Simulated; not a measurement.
A plane-wave DFT run (scalar-relativistic PAW potentials unless the input names others): input and command.

```yaml
crystal:
  lattice:
    - [0.0, 2.8016907859, 2.8016907859]
    - [2.8016907859, 0.0, 2.8016907859]
    - [2.8016907859, 2.8016907859, 0.0]
  atoms:
    - { symbol: Ga, position: [0.0, 0.0, 0.0] }
    - { symbol: As, position: [0.75, 0.75, 0.75] }
basis:
  ecutwfc: 420
kpoints:
  mp_grid: { grid: [12, 12, 12] }
hamiltonian:
  xc: lda
  hubbard: { sites: [{ species: Ga, l: p, u_eff: 40.0 }] }
scf:
  occupations: { method: gaussian, width: 0.02 }
  max_iter: 60
output:
  forces: true
  eigenvalues: true
  stress: true
```

```bash
dft run input.yaml --threads 4 --pin off --max-ram 8192MiB --backend cpu --events-out ev --progress --plain --runs-dir out
```

Abridged log:
```
Basis set: ecut = 420 eV, 869 PW (Γ)
Bands: 18, of which v1, the nominal top of the filled ones, is band 14 counted from 1 (13 counted from 0)
Symmetry: 24 space group operations
k-points: 72 of 1728 (time reversal used)
SCF iter   1: F=—  HF=-8465.903732 eV  |F-HF|=—  |Δ(HF+E_count)|=         —  Δρ=7.73e-2  dr2=3.83e0  ethr=3.10e-3  ⟨swp⟩=6.2  Hψ=6356  notcnv=0
SCF iter   2: F=—  HF=-8465.128762 eV  |F-HF|=—  |Δ(HF+E_count)|=   7.75e-1  Δρ=2.41e-2  dr2=2.24e-1  ethr=3.10e-3  ⟨swp⟩=3.8  Hψ=3740  notcnv=0
SCF iter   3: F=—  HF=-8465.370036 eV  |F-HF|=—  |Δ(HF+E_count)|=   2.41e-1  Δρ=4.54e-3  dr2=1.66e-2  ethr=8.01e-4  ⟨swp⟩=3.2  Hψ=2901  notcnv=0
SCF iter   4: F=—  HF=-8465.418369 eV  |F-HF|=—  |Δ(HF+E_count)|=   4.83e-2  Δρ=1.83e-3  dr2=1.20e-3  ethr=5.94e-5  ⟨swp⟩=4.2  Hψ=3329  notcnv=0
SCF iter   5: F=—  HF=-8465.426723 eV  |F-HF|=—  |Δ(HF+E_count)|=   8.35e-3  Δρ=1.48e-3  dr2=5.44e-4  ethr=4.30e-6  ⟨swp⟩=4.5  Hψ=3819  notcnv=0
SCF iter   6: F=—  HF=-8465.426226 eV  |F-HF|=—  |Δ(HF+E_count)|=   4.97e-4  Δρ=3.08e-4  dr2=3.37e-5  ethr=1.94e-6  ⟨swp⟩=3.1  Hψ=3107  notcnv=0
SCF iter   7: F=—  HF=-8465.426226 eV  |F-HF|=—  |Δ(HF+E_count)|=   6.16e-7  Δρ=3.40e-5  dr2=5.07e-7  ethr=1.20e-7  ⟨swp⟩=2.8  Hψ=2261  notcnv=0
SCF iter   8: F=-8465.426227 eV  HF=-8465.426227 eV  |F-HF|=6.31e-9  |Δ(HF+E_count)|=   3.24e-7  Δρ=7.87e-6  dr2=1.63e-8  ethr=3.57e-10  ⟨swp⟩=8.8  Hψ=8581  notcnv=0
SCF 1 converged in 8 iterations: F = -8465.426227 eV  dr2 = 1.63e-8
SCF converged after 8 iterations
Free energy (F): -8465.426227 eV
Harris-Foulkes:  -8465.426227 eV  (|F-HF|=6.31e-9)
Internal energy: -8465.426189 eV  (E = F + TS)
E sigma→0 (E₀):  -8465.426208 eV
Entropy (-TS):   -0.000038 eV (-0.019 meV/atom)
Fermi energy:    10.050649 eV
--- Forces (eV/Å), atoms counted from 1 ---
  atom   1  Ga     0.00000000     0.00000000     0.00000000
  atom   2  As     0.00000000     0.00000000     0.00000000
--- Stress (GPa, compression-positive) ---
       42.153810       0.000000       0.000000
        0.000000      42.153810       0.000000
        0.000000       0.000000      42.153810
  P = ⅓ Tr σ = 42.1538 GPa (421.538 kbar)
Occupation matrices written to <dir>
```

Problem. Find the fault.

Solution. The fault is an enormous or negative U (hamiltonian.hubbard: not typed → {"sites": [{"species": "Ga", "l": "p", "u_eff": 40.0}]}, the first being the value of the sound run). Setting it back cures it. The run converged all the same, with an energy at zero smearing 7.9 eV/atom above the reference's (the Hamiltonian itself differs), pressure 42.15 GPa, largest force 0.000 eV/Å, no gap on the mesh, so convergence alone doesn't show that an input is right. A reference run on usual settings, whose relaxation ended at this geometry, converged, and the end of its own relaxation has pressure -0.01 GPa, largest force 0.000 eV/Å, gap on the mesh 0.49 eV.

Time: 2.9 s on 4 threads of Intel(R) Xeon(R) Processor @ 2.70GHz, on a shared host, peak memory 0.42 GiB.